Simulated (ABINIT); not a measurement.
HfO2, 3 atoms in the cell. The structure is cubic, space group Fm-3m (No. 225). Conventional cell: a = 5.115 Å, b = 5.115 Å, c = 5.115 Å, α = 90.00°, β = 90.00°, γ = 90.00°. Around Hf (site symmetry m-3m) lie 8 O at 2.21 Å. O (site symmetry -43m) is surrounded by 4 Hf at 2.21 Å. Measurements of this composition are mostly on another form, of space group No. 14.

- Program: ABINIT 10.8.3 (patched build)
- Task: phonons
- Functional: LDA
- Potentials or basis: PseudoDojo NC SR LDA v0.4.1 standard
- Cutoff: 952 eV
- k mesh: 4 × 4 × 4, with 4 shifts
- Occupations: fixed
- Spin: no spin polarisation
- Stop of the response cycle (tolvrs): 1e-08
- Acoustic sum rule (asr): 1

Potentials or basis: PseudoDojo NC SR LDA v0.4.1 standard.

Launch:

```sh
$ mpirun --bind-to none -np 4 abinit run.abi > log 2>&1
$ mrgddb < mrgddb.in > mrgddb.log 2>&1
$ anaddb anaddb.abi > anaddb.log 2>&1
```

Hardware: 4 MPI ranks on AMD EPYC 7R43 64-Core Processor (Zen 3) (shared host).

Q: Estimate the wall time of this run.

A: It took 4.7 min on 4 MPI ranks on AMD EPYC 7R43 64-Core Processor (Zen 3), on a shared host, peak memory 0.44 GiB a rank. Counts: scf iterations 91, mpi ranks 4, k points 10, bands 12, plane waves 2239.
